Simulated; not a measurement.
Runs of the program on Sb. Symmetry: P2_1/m, No. 11, monoclinic system. The conventional cell has a = 3.122 Å, b = 4.348 Å, c = 4.406 Å, α = 90.00°, β = 90.51°, γ = 90.00°. Sb (site symmetry m) is surrounded by 6 Sb at 3.04 to 3.15 Å. This isn't the form of Sb at room conditions, which is rhombohedral.

| task | level | potentials or basis | k mesh | cutoff (eV) | smearing | basis error allowed | mesh quality | gap on the mesh (eV) | pressure (GPa) | largest force (eV/Å) |
| --- | --- | --- | --- | --- | --- | --- | --- | --- | --- | --- |
| band structure | r2SCAN | all-electron LAPW, scalar-relativistic | 9 × 6 × 6 | 204 | fermi-dirac 0.05 eV | 0.001 eV/atom | not flagged | - | -0.8 | 0.05 |
| single point | PBEsol | all-electron LAPW, scalar-relativistic | 5 × 4 × 4 | 205 | fermi-dirac 0.03 eV | 0.001 eV/atom | coarse | none | -2.0 | (a) |
| band structure | PBEsol | all-electron LAPW, scalar-relativistic | 9 × 6 × 6 | 205 | fermi-dirac 0.05 eV | 0.001 eV/atom | not flagged | - | -2.2 | 0.05 |
| single point | PBE0 | all-electron PAW datasets made for the crystal | 6 × 4 × 4 | 270 | fermi-dirac 0.05 eV | - | coarse | none | - | (b) |
| single point | PBEsol | all-electron PAW datasets made for the crystal | 6 × 4 × 4 | 140 | fermi-dirac 0.05 eV | - | coarse | none | (c) | 0.05 |
| phonons | PBEsol | all-electron LAPW, scalar-relativistic | 9 × 6 × 6 | 222 | fermi-dirac 0.05 eV | 0.001 eV/atom | not flagged | none | - | 0.05 |
| band structure | PBEsol | all-electron LAPW, scalar-relativistic | 7 × 4 × 4 | 205 | fermi-dirac 0.05 eV | 0.001 eV/atom | coarse | - | -2.3 | 0.09 |

Alike in all rows: no spin polarisation; cell as given.

Problem. Estimate the missing entries.

Solution. (a) 0.22; (b) 0.06; (c) -1.9.

Caveats: some runs use coarse meshes; the k mesh is thin for a metal, which can move the energy by tens of meV per atom (some runs); the program warned that the printed levels may be off, so bands, gaps and densities of states are rough (some runs); a metal's response needs a denser mesh (some runs).

A k mesh can miss the band edges, and the runs leave out spin-orbit coupling on Sb.

A gap of «none» marks a metal or a gap under the smearing width.

Not every run made on this cell is shown here.

Wall times: PBEsol single point (2 runs, 2 atoms), 2.5 to 6.4 s each on 1 to 2 threads; PBEsol band structure (2 runs, 2 atoms), 19 to 32 s each on one thread; r2SCAN band structure (2 atoms), 41 s on one thread; PBEsol phonon run, 2.8 min on one thread; PBE0 single point (2 atoms), 4.1 min on 2 threads. They ran on Arm Neoverse V1 or Arm Neoverse V2. Launch command of the longest: `dft run input.yaml --threads 2 --pin off --max-ram 8192MiB --backend cpu --events-out ev --progress --plain --runs-dir out`. Each time covers all that its run computed. The hosts were shared with other jobs. The program was a development build.
